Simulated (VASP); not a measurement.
Runs of VASP 6.6.1 on SrHg. It takes space group Pm-3m (No. 221, cubic). The conventional cell has a = 3.955 Å, b = 3.955 Å, c = 3.955 Å, α = 90.00°, β = 90.00°, γ = 90.00°. Around Sr (site symmetry m-3m) lie 8 Hg at 3.43 Å. Hg (site symmetry m-3m) has 8 Sr at 3.43 Å as nearest neighbours. 

```tsv
k mesh	mesh quality	gap on the mesh (eV)	pressure (GPa)
4 × 4 × 4	coarse	none	1.9
14 × 14 × 14	not flagged	none	1.4
1 × 1 × 1	coarse	1.63	(a)
10 × 10 × 10	not flagged	none	(b)
```

Alike in all rows: task single point; level PBE; potentials or basis VASP PAW PBE potentials, release 64 (Sr_sv, Hg); no spin polarisation; cell as given; cutoff (eV) 520; smearing gaussian 0.1 eV.

Question: Estimate the missing entries.

Answer: (a) -4.9; (b) 1.5.

Caveats: some runs use coarse meshes; spin-orbit coupling is left out, which moves the levels of the heavy elements (some runs); an odd mesh through Γ misses points on the zone boundary, where band edges often lie (some runs).

A k mesh can miss the band edges, and the runs leave out spin-orbit coupling on Hg, Sr.

A gap of «none» marks a metal or a gap under the smearing width.

Time and hardware: 4 timed runs behind this (PBE single point; inputs of 2 atoms) needed 5.7 s to 2.1 min of wall time each, on one MPI rank of Intel Xeon Platinum 8488C (Sapphire Rapids). Launch command of the longest: `mpirun -np 1 vasp_std > vasp.out`. The hosts were shared with other jobs.
